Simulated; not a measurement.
## AgRhO2: the effect of exact exchange

Crystal: AgRhO2.

```
Ag Rh O
1.0
     1.55922    0.90021    6.33312
    -1.55922    0.90021    6.33312
     0.00000   -1.80043    6.33312
Ag Rh O
1 1 2
Direct
  0.00000 0.00000 0.00000
  0.50000 0.50000 0.50000
  0.11303 0.11303 0.11303
  0.88697 0.88697 0.88697
```

The cell comes from a database or a generator and needn't be the stable form of this composition.

Alike in all runs:

| Quantity | Value |
| --- | --- |
| Program | unnamed code |
| Task | single point |
| Functional | HSE06 form with a typed share of exact exchange |
| Potentials or basis | built-in PAW |
| Cutoff | 420 eV (not typed: the program's choice for these potentials) |
| k mesh | 5 × 5 × 5 |
| Occupations | fermi-dirac, width 0.05 eV |
| Spin | no spin polarisation |

| exact exchange | gap on the mesh (eV) | pressure (GPa) | largest force (eV/Å) |
| --- | --- | --- | --- |
| 0.05 | 1.23 | -3.9 | 0.17 |
| 0.1 | 1.56 | -5.1 | 0.19 |
| 0.15 | 1.89 | -6.2 | 0.21 |
| 0.2 | 2.22 | -7.3 | 0.24 |
| 0.25 | ? | ? | ? |
| 0.3 | 2.90 | -9.4 | 0.31 |
| 0.4 | 3.59 | -11.3 | 0.39 |
| 0.5 | 4.27 | -13.0 | 0.48 |

**Question.** What does the run with exact exchange 0.25 give?

**Answer.** gap on the mesh 2.56 eV; pressure -8.3 GPa; largest force 0.27 eV/Å.

Worked out: A straight line through the other rows of the gap on the mesh, of slope 6.77 eV per unit of exact exchange, gives 2.57 eV, against the run's 2.56. A parabola through the other rows of the pressure, of slope -20.7 GPa per unit of exact exchange there, gives -8.4 GPa, against the run's -8.3. A parabola through the other rows of the largest force, of slope 0.662 eV/Å per unit of exact exchange there, gives 0.27 eV/Å, against the run's 0.27.

Caveats: all runs use coarse meshes; odd divisions of the mesh miss points on the zone boundary, where band edges often lie, so the gap on the mesh can be too wide; the PAW data sets come from PBE, with cores solved anew for the run's functional, which leaves a small shift of forces and pressure; the thresholds are loose for stress.

A k mesh can miss the band edges.

Cost: 8 timed runs behind this (inputs of 4 atoms) took 23 to 58 s of wall time each (median 39 s), on 2 threads of Intel Xeon 6975P-C (Granite Rapids) or Intel Xeon Platinum 8259CL (Skylake/Cascade Lake). Launch command: `dft run input.yaml --threads 2 --pin off --max-ram 5632MiB --backend cpu --events-out ev --progress --plain --runs-dir out`. The hosts were shared, and the program was a development build.
